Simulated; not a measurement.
The system is TiMo.

```xyz
2
Lattice="1.5936 -2.3604 0.0000 1.5936 2.3604 0.0000 0.0000 0.0000 4.2507" Properties=species:S:1:pos:R:3 pbc="T T T"
Mo    0.0000    0.0000    0.0000
Ti    1.5936    0.0000    2.1254
```

The cell comes from a database or a generator and needn't be the stable form of this composition.

Program: an electronic-structure code. Alike in all runs: task band structure; level PBEsol; no spin polarisation; cell as given; smearing fermi-dirac 0.05 eV. Hardware: 2 threads of Arm Neoverse V2, on a shared host.

Task: Order these runs on this cell by their wall time, lowest first.
A. potentials or basis built-in PAW; k mesh 10 × 10 × 6; cutoff (eV) 420; mesh quality not flagged
B. potentials or basis built-in PAW earlier set; k mesh 10 × 10 × 6; cutoff (eV) 740; mesh quality not flagged
C. potentials or basis built-in PAW; k mesh 6 × 6 × 4; cutoff (eV) 420; mesh quality coarse
D. potentials or basis JTH PAW; k mesh 10 × 10 × 6; cutoff (eV) 1800; mesh quality not flagged

Result: C (1.9 s), A (4 s), B (9.1 s), D (26 s).

Caveats: some runs use coarse meshes.
